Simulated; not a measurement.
The system is LaSe.

```
La Se
1.0
     0.00000    3.03000    3.03000
     3.03000    0.00000    3.03000
     3.03000    3.03000    0.00000
La Se
1 1
Direct
  0.00000 0.00000 0.00000
  0.50000 0.50000 0.50000
```

The cell isn't the ideal one: strain = 0.0.

Base run:

| Property | Result |
| --- | --- |
| Program | unnamed code |
| Functional | PBE |
| Potentials or basis | all-electron LAPW, scalar-relativistic |
| Cutoff | 173 eV (chosen from the basis error) |
| Basis error allowed | 0.001 eV/atom |
| k mesh | 8 × 8 × 8 |
| Occupations | fermi-dirac, width 0.05 eV |
| Spin | no spin polarisation |

Its results: pressure 1.7 GPa.

Question: After a change of settings the same cell gave: pressure -1.4 GPa. Which change was it?
A. functional from PBE to PBEsol
B. occupations from fermi-dirac, width 0.05 eV to gaussian, width 0.02 eV
C. functional from PBE to LDA; k mesh from 8 × 8 × 8 to 6 × 6 × 6

Answer: A.

PBEsol binds more tightly than PBE, so the same cell stands under less pressure.

Timing: 8 timed runs behind this (inputs of 2 atoms) took 3.8 to 8.1 s of wall time each (median 4.6 s), on 2 threads of Arm Neoverse V1 or Arm Neoverse V2. The hosts were shared with other jobs. The program was a development build.
